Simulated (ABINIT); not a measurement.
Runs of ABINIT 10.8.3 (patched build) on TiPd. It takes space group Pm-3m (No. 221, cubic). The conventional cell has a = 3.180 Å, b = 3.180 Å, c = 3.180 Å, α = 90.00°, β = 90.00°, γ = 90.00°. Pd (site symmetry m-3m) is surrounded by 8 Ti at 2.75 Å. Ti (site symmetry m-3m) has 8 Pd at 2.75 Å as nearest neighbours. 

```tsv
task	level	potentials or basis	k mesh	mesh quality	gap on the mesh (eV)	pressure (GPa)
band structure	SOGGA	JTH PAW PBE v2.0	8 × 8 × 8	not flagged	none	-7.8
band structure	PBEsol	JTH PAW PBE v2.0	8 × 8 × 8	not flagged	none	-6.5
single point	LDA	JTH PAW LDA v2.0	10 × 10 × 10	not flagged	none	-11.2
band structure	LDA	JTH PAW LDA v2.0	8 × 8 × 8	not flagged	none	-11.2
single point	LDA	JTH PAW LDA v2.0	3 × 3 × 3	coarse	none	(a)
band structure	LDA-PZ	JTH PAW LDA v2.0	8 × 8 × 8	not flagged	none	-11.1
```

Alike in all rows: no spin polarisation; cell as given; cutoff (eV) 626; smearing fermi-dirac 0.05 eV.

Task: Estimate the missing entries.

Result: (a) -12.4.

Caveats: some runs use coarse meshes; the PAW data sets were made with another functional, which shifts forces and pressure a little (some runs).

A k mesh can miss the band edges, and the runs leave out spin-orbit coupling on Pd.

A gap of «none» marks a metal or a gap under the smearing width.

Runs at the PBE level aren't shown here.

Wall-clock times with 2 atoms in the input: LDA single point (2 runs), 6.7 to 75 s each; LDA band structure, 81 s; PBEsol band structure, 90 s; SOGGA band structure, 1.8 min; LDA-PZ band structure, 2.2 min. They ran on one thread of Arm Neoverse V1. Launch command: `abinit run.abi > log 2>&1`. The times give a sense of scale, and aren't a controlled comparison. The hosts were shared with other jobs, which can slow a run.
